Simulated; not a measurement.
## YbAg (CsCl-type structure)

Level of theory: DFT, r²SCAN, scalar-relativistic, no spin polarisation; plane waves to 500 eV with PAW datasets, 10×10×10 k-mesh, Gaussian smearing of 0.05 eV; PAW files: the program's generated set soft_2.

```cif
data_structure
_symmetry_space_group_name_H-M 'Pm-3m'
_symmetry_Int_Tables_number 221
_cell_length_a 3.6156
_cell_length_b 3.6156
_cell_length_c 3.6156
_cell_angle_alpha 90.000
_cell_angle_beta 90.000
_cell_angle_gamma 90.000
_cell_volume 47.27
loop_
_atom_site_label
_atom_site_type_symbol
_atom_site_symmetry_multiplicity
_atom_site_Wyckoff_symbol
_atom_site_fract_x
_atom_site_fract_y
_atom_site_fract_z
_atom_site_occupancy
Yb1 Yb 1 a 0.00000 0.00000 0.00000 1
Ag1 Ag 1 b 0.50000 0.50000 0.50000 1
```

The start was a prototype's sites filled with these elements; the Crystallography Open Database holds the compound in this structure.

The run used a cell of 2 atoms; the mesh refers to it.

```yaml
Volume: 23.63 Å³/atom
Band_gap: zero (metallic)
Density_of_states_at_the_Fermi_level: 1.2 states/(eV·atom)
f_electrons_orthogonalised_atomic_orbitals: Yb 13.78
Formation_energy_from_the_elements_0_K_uncorrected: -0.34 eV/atom
Bulk_modulus_Birch–Murnaghan: 55 GPa
Pressure_derivative_B0′: 4.9
```

Question: What does r²SCAN give for the Bader charges?

Answer: Yb 1.28; Ag -1.28 e.

With 43 valence electrons in the calculation's cell and no magnetic order, the bands, two electrons each, can't all be full or empty: band theory demands a metal. (Only strong correlation, outside this picture, could make a Mott insulator of it.)

**The experiment.** The Crystallography Open Database holds a cell as deposited of cubic YbAg (space group Pm-3m), temperature not stated (1966, doi:10.1107/S0365110X6600402X): a = 3.679 Å, 24.89 Å³/atom.

**Against experiment.** r²SCAN gives 3.616 Å and 23.63 Å³/atom, −5.1 % in volume (−1.7 % in length) from the database's cell. The static lattice lacks zero-point motion and thermal expansion, roughly 1.0 to 2.4 % in volume at 300 K (room temperature assumed) by Grüneisen's rule, γ·3k_BT/(B0·V0) with γ of 1 to 2.5; that is too little for this miss.

Without a U the 4f levels of Yb lie too near the Fermi level, so their share of the states there, and what hangs on it, is overstated. Scalar-relativistic only: spin–orbit splittings of the heavy atoms' levels are missing. Spin polarisation wasn't allowed in this run, so with an open shell this may not be the ground state.

Run times: 6 of the runs behind this (r2SCAN single point; inputs of 2 atoms) took 6.6 to 21 s of wall time each (median 7.3 s), on 2 threads of Arm Neoverse V2. Launch command: `dft run input.yaml --threads 2 --pin off --max-ram 2662MiB --backend cpu --events-out ev --progress --plain --runs-dir out`. The hosts were shared with other jobs. The program was a development build.
